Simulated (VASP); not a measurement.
# MnO2 (P-3m1) in VASP: further runs, part 3 of 3

VASP 6.6.1. The steps go on from the part before.

### 6 Single point, r2SCAN, collinear spin, ferromagnetic start

INCAR reads:

```
SYSTEM = MnO2
PREC = Accurate ; ENCUT = 520
EDIFF = 1E-6 ; ISMEAR = 0
SIGMA = 0.05 ; LREAL = .FALSE.
LASPH = .TRUE. ; NELM = 100
ALGO = Normal ; ISIF = 2
LWAVE = .FALSE. ; LCHARG = .FALSE.
ISPIN = 2 ; MAGMOM = 4 0 0
LORBIT = 11 ; LMAXMIX = 4
METAGGA = R2SCAN ; LMIXTAU = .TRUE.
ADDGRID = .FALSE.
```

KPOINTS reads:

```
Automatic mesh
0
G
  5 5 3
  0 0 0
```

POSCAR reads:

```
MnO2
1.0
    2.8565781804      0.0000000000      0.0000000000
   -1.4282890902      2.4738692722      0.0000000000
    0.0000000000      0.0000000000      4.6013740589
Mn O
1 2
Direct
    0.0000000000      0.0000000000      0.5000000000
    0.3333333333      0.6666666667      0.7062925700
    0.6666666667      0.3333333333      0.2937074300
```

Potentials or basis: VASP PAW PBE potentials, release 64 (Mn_pv, O).

On the command line:

```console
> cat potpaw_PBE.64/Mn_pv/POTCAR potpaw_PBE.64/O/POTCAR > POTCAR
> mpirun -np 1 vasp_std > vasp.out
```

OUTCAR:

```text
SYSTEM = MnO2
   PREC = Accurate
   ENCUT = 520
   EDIFF = 1E-6
   ISMEAR = 0
   LREAL = .FALSE.
   LASPH = .TRUE.
   NELM = 100
   ISIF = 2
   ISPIN = 2
   LORBIT = 11
   METAGGA = R2SCAN

 Found     12 irreducible k-points:

 Following reciprocal coordinates:
            Coordinates               Weight
  0.000000  0.000000  0.000000      1.000000
  0.200000  0.000000  0.000000      6.000000
  0.400000  0.000000  0.000000      6.000000
  0.200000  0.200000  0.000000      6.000000
  0.400000  0.200000  0.000000      6.000000
  0.000000  0.000000  0.333333      2.000000
   k-points           NKPTS =     12   k-points in BZ     NKDIM =     12   number of bands    NBANDS=     18
   number of dos      NEDOS =    301   number of ions     NIONS =      3
   total plane-waves  NPLWV =  20736
   dimension x,y,z NGX =    24 NGY =   24 NGZ =   36
   dimension x,y,z NGXF=    48 NGYF=   48 NGZF=   72
   ions per type =               1   2
   NGX,Y,Z   is equivalent  to a cutoff of  13.97, 13.97, 13.01 a.u.
   NGXF,Y,Z  is equivalent  to a cutoff of  27.93, 27.93, 26.01 a.u.
 SYSTEM =  MnO2
   PREC   = accura    normal or accurate (medium, high low for compatibility)
   ISTART =      0    job   : 0-new  1-cont  2-samecut
   ICHARG =      2    charge: 1-file 2-atom 10-const
   ISPIN  =      2    spin polarized calculation?
   LNONCOLLINEAR =      F non collinear calculations
   LSORBIT =      F    spin-orbit coupling
   LASPH  =      T    aspherical Exc in radial PAW
   ENCUT  =  520.0 eV  38.22 Ry    6.18 a.u.   5.31  5.31  8.56*2*pi/ulx,y,z
   NELM   =    100;   NELMIN=  2; NELMDL= -5     # of ELM steps
   EDIFF  = 0.1E-05   stopping-criterion for ELM
   LREAL  =      F    real-space projection
   EDIFFG = 0.1E-04   stopping-criterion for IOM
   NSW    =      0    number of steps for IOM
   IBRION =     -1    ionic relax: 0-MD 1-quasi-New 2-CG
   NFREE  =      0    steps in history (QN), initial steepest desc. (CG)
   ISIF   =      2    stress and relaxation
   ISYM   =      2    0-nonsym 1-usesym 2-fastsym
   POTIM  = 0.5000    time-step for ionic-motion
   TEBEG  =    0.0;   TEEND  =   0.0 temperature during run
   PSTRESS=    0.0 pullay stress
   NELECT =      25.0000    total number of electrons
   NUPDOWN=      -1.0000    fix difference up-down
   EMIN   =  10.00;   EMAX   =-10.00  energy-range for DOS
   EFERMI =   0.00;   METHOD = LEGACY
   ISMEAR =     0;   SIGMA  =   0.05  broadening in eV -4-tet -1-fermi 0-gaus
   EFERMI_NEDOS =   21; number of points for ismear=-14 and -15
   IALGO  =     38    algorithm
   IMIX   =      4    mixing-type and parameters
     AMIX     =   0.40;   BMIX     =  1.00
     AMIX_MAG =   1.60;   BMIX_MAG =  1.00
  volume/ion in A,a.u.               =      10.84        73.15
  Fermi-wavevector in a.u.,A,eV,Ry     =   1.499747  2.834111 30.602787  2.249241
  Thomas-Fermi vector in A             =   2.611337
   LORBIT       =     11    0 simple, 1 ext, 2 COOP (PROOUT), +10 PAW based schemes
   METAGGA = R2SCAN    functional components
   LHFCALC =     F    Hartree Fock is set to
   AEXX    =    0.0000 exact exchange contribution
   IVDW    =     0    specifies the selected vdW correction
   LEPSILON=     F    determine dielectric tensor
   LRPA    =     F    only Hartree local field effects (RPA)
 spin polarized calculation
 Gauss-broadening in eV      SIGMA  =   0.05
  energy-cutoff  :      520.00
  volume of cell :       32.52
 maximum number of plane-waves:       887
 NGX is ok and might be reduce to    24
   NGX = 11   NGY = 11   NGZ = 17

 number of electron      24.9999997 magnetization       2.9999974

 Free energy of the ion-electron system (eV)
  ---------------------------------------------------
  ext. energy  EPLUGINS =         0.00000000
  ---------------------------------------------------
  free energy    TOTEN  =       -32.52893543 eV

  energy without entropy =      -32.52893543  energy(sigma->0) =      -32.52893543

 E-fermi :   2.6665     XC(G=0): -11.5617

 val. band max:        2.4291650109   @ k =   0.0000   0.2000   0.3333
 cond. band min:       4.4185766542   @ k =   0.0000   0.0000   0.3333
 fundamental gap:      1.9894116433
 Fermi energy:         2.6665067342

 spin component 1

 k-point     1 :       0.0000    0.0000    0.0000
  band No.  band energies     occupation
      1     -49.7527      1.00000
      2     -49.7239      1.00000
      3     -49.7238      1.00000
      4     -17.7230      1.00000
      5     -15.4287      1.00000
      6      -3.7638      1.00000
[... 10 lines left out ...]
     17      10.6405      0.00000
     18      14.0194      0.00000

 k-point     2 :       0.2000    0.0000    0.0000
  band No.  band energies     occupation
      1     -49.7784      1.00000
      2     -49.7434      1.00000
      3     -49.7361      1.00000
      4     -17.2437      1.00000
      5     -15.5758      1.00000
      6      -3.4068      1.00000
[... 10 lines left out ...]
     17      12.2374      0.00000
     18      15.7394      0.00000

 k-point     3 :       0.4000    0.0000    0.0000
  band No.  band energies     occupation
      1     -49.8657      1.00000
      2     -49.7558      1.00000
      3     -49.7284      1.00000
      4     -16.3394      1.00000
      5     -15.8458      1.00000
      6      -4.0220      1.00000
[... 34 lines left out ...]
 k-point     5 :       0.4000    0.2000    0.0000
  band No.  band energies     occupation
      1     -49.8612      1.00000
      2     -49.7934      1.00000
      3     -49.7239      1.00000
      4     -16.0100      1.00000
      5     -15.9478      1.00000
      6      -3.7518      1.00000
[... 10 lines left out ...]
     17      16.5799      0.00000
     18      16.6486      0.00000

 k-point     6 :       0.0000    0.0000    0.3333
  band No.  band energies     occupation
      1     -49.7528      1.00000
      2     -49.7239      1.00000
      3     -49.7238      1.00000
      4     -17.6358      1.00000
      5     -15.5722      1.00000
      6      -3.3177      1.00000
[... 10 lines left out ...]
     17      11.8804      0.00000
     18      13.6973      0.00000

 [... further k-points ...]

 spin component 2

 k-point     1 :       0.0000    0.0000    0.0000
  band No.  band energies     occupation
      1     -45.6266      1.00000
      2     -45.6265      1.00000
      3     -45.4312      1.00000
      4     -17.6642      1.00000
      5     -15.3821      1.00000
      6      -2.6200      1.00000
[... 10 lines left out ...]
     17      11.1814      0.00000
     18      14.7013      0.00000

 k-point     2 :       0.2000    0.0000    0.0000
  band No.  band energies     occupation
      1     -45.6957      1.00000
      2     -45.6415      1.00000
      3     -45.4184      1.00000
      4     -17.1830      1.00000
      5     -15.5212      1.00000
      6      -2.4029      1.00000
[... 10 lines left out ...]
     17      12.6839      0.00000
     18      16.4538      0.00000

 k-point     3 :       0.4000    0.0000    0.0000
  band No.  band energies     occupation
      1     -45.8061      1.00000
      2     -45.6656      1.00000
      3     -45.3975      1.00000
      4     -16.2768      1.00000
      5     -15.7846      1.00000
      6      -3.0394      1.00000
[... 34 lines left out ...]
 k-point     5 :       0.4000    0.2000    0.0000
  band No.  band energies     occupation
      1     -45.7999      1.00000
      2     -45.7134      1.00000
      3     -45.3912      1.00000
      4     -15.9430      1.00000
      5     -15.8892      1.00000
      6      -2.8645      1.00000
[... 10 lines left out ...]
     17      17.0564      0.00000
     18      17.0780      0.00000

 k-point     6 :       0.0000    0.0000    0.3333
  band No.  band energies     occupation
      1     -45.6266      1.00000
      2     -45.6265      1.00000
      3     -45.4314      1.00000
      4     -17.5766      1.00000
      5     -15.5241      1.00000
      6      -2.2550      1.00000
[... 10 lines left out ...]
     17      12.4349      0.00000
     18      14.4083      0.00000

 [... further k-points ...]

------------------------ aborting loop because EDIFF is reached ----------------------------------------

  FORCE on cell =-STRESS in cart. coord.  units (eV):
  Direction    XX          YY          ZZ          XY          YZ          ZX
  --------------------------------------------------------------------------------------
  -------------------------------------------------------------------------------------
  Total        0.1097277      0.1097277      0.0061616     -0.0000000      0.0000000      0.0000000
  in kB        5.4065013      5.4065013      0.3035924     -0.0000000      0.0000000      0.0000000
  external PRESSURE =       3.7055316 kB  Pullay stress =       0.0000000 kB

 VOLUME and BASIS-vectors are now :
 -----------------------------------------------------------------------------
  energy-cutoff  :      520.00
  volume of cell :       32.52
      direct lattice vectors                 reciprocal lattice vectors
     2.856578180  0.000000000  0.000000000     0.350069187  0.202112539  0.000000000
    -1.428289090  2.473869272  0.000000000     0.000000000  0.404225078  0.000000000
     0.000000000  0.000000000  4.601374059     0.000000000  0.000000000  0.217326387

 POSITION                                       TOTAL-FORCE (eV/Angst)
 -----------------------------------------------------------------------------------
      0.00000      0.00000      2.30069        -0.000000      0.000000      0.000000
     -0.00000      1.64925      3.24992        -0.000000      0.000000     -0.008198
      1.42829      0.82462      1.35146         0.000000     -0.000000      0.008198
 -----------------------------------------------------------------------------------
    total drift:                               -0.000000      0.000000      0.000000

  FREE ENERGIE OF THE ION-ELECTRON SYSTEM (eV)
  ---------------------------------------------------
  free  energy   TOTEN  =       -32.5289354285 eV

  energy  without entropy=      -32.5289354285  energy(sigma->0) =      -32.52893543

 total charge

# of ion       s       p       d       tot
------------------------------------------
    1        0.383   6.467   4.862  11.712
    2        1.586   3.447   0.000   5.033
    3        1.586   3.447   0.000   5.033
--------------------------------------------------
tot          3.555  13.362   4.862  21.779

 magnetization (x)

# of ion       s       p       d       tot
------------------------------------------
    1        0.030   0.039   2.867   2.936
    2        0.004   0.002   0.000   0.006
    3        0.004   0.002   0.000   0.006
--------------------------------------------------
tot          0.038   0.043   2.867   2.947
```

OSZICAR:

```text
N       E                     dE             d eps       ncg     rms          rms(c)
DAV:   1     0.242994716160E+03    0.24299E+03   -0.15552E+04   872   0.162E+03
DAV:   2    -0.297390464092E+02   -0.27273E+03   -0.26332E+03   992   0.439E+02
[... 12 lines left out ...]
DAV:  15    -0.325289426223E+02   -0.48320E-04   -0.23394E-05   884   0.500E-02    0.139E-02
DAV:  16    -0.325289333653E+02    0.92570E-05   -0.84843E-06   846   0.353E-02    0.283E-03
DAV:  17    -0.325289363915E+02   -0.30262E-05   -0.12173E-06   498   0.114E-02    0.145E-03
DAV:  18    -0.325289341307E+02    0.22608E-05   -0.17085E-07   474   0.436E-03    0.956E-04
DAV:  19    -0.325289355839E+02   -0.14532E-05   -0.26888E-08   444   0.191E-03    0.304E-04
DAV:  20    -0.325289354285E+02    0.15545E-06   -0.75967E-09   432   0.109E-03
   1 F= -.32528935E+02 E0= -.32528935E+02  d E =-.184832E-12  mag=     3.0000
```

stdout:

```text
POSCAR found type information on POSCAR MnO
 POSCAR found :  2 types and       3 ions
 scaLAPACK will be used
 -----------------------------------------------------------------------------
|                                                                             |
|                                                                             |
|     You enforced a specific xc type in the INCAR file but a different       |
|     I HOPE YOU KNOW WHAT YOU ARE DOING!                                     |
|                                                                             |
 -----------------------------------------------------------------------------

 LDA part: xc-table for (None), standard interpolation
 POSCAR, INCAR and KPOINTS ok, starting setup
 FFT: planning ... GRIDC
 FFT: planning ... GRID_SOFT
 FFT: planning ... GRID
 WAVECAR not read
 entering main loop
```

Run time: 30 s. Hardware: 1 thread of Intel Xeon 6975P-C (Granite Rapids), shared host; peak memory 0.18 GiB.

The run converged, but some of its settings lie outside the range that counts as converged, so its numbers aren't taken as properties of the crystal.

Results:

```yaml
Free_energy: -32.5289 eV
Pressure: 0.4 GPa
Largest_force: 0.008 eV/Å
Band_gap_on_the_k_mesh: 1.99 eV, indirect (least direct gap 2.03 eV)
Net_moment: 3.00 μB per cell
Site_moments: Mn +2.94; O +0.01 μB
Valence_electrons_inside_the_program's_atomic_spheres: Mn 11.71; O 5.03
```

Caveat: the k mesh is coarse (spacing up to 0.51 Å⁻¹), so the values aren't converged; the PAW data sets were made with another functional, which shifts forces and pressure a little; an odd mesh through Γ misses points on the zone boundary, where band edges often lie; a cell with one magnetic atom can't hold antiferromagnetic order, which such compounds often take.

### 7 For comparison

An earlier run on the cell as given: functional PBE; potentials or basis VASP PAW PBE potentials, release 64 (Mn_pv, O); cutoff 520 eV; k mesh 11 × 11 × 6; occupations fermi-dirac, width 0.05 eV; collinear spin, ferromagnetic start; starting moments [4.0, 0.0, 0.0] μB.

- Pressure: 5.8 GPa
- Largest force: 0.310 eV/Å
- Band gap on the k mesh: 0.81 eV, indirect (least direct gap 0.87 eV)
- Net moment: 3.00 μB per cell
- Site moments: Mn +2.83; O +0.04 μB
- Valence electrons inside the program's atomic spheres: Mn 11.75; O 5.00
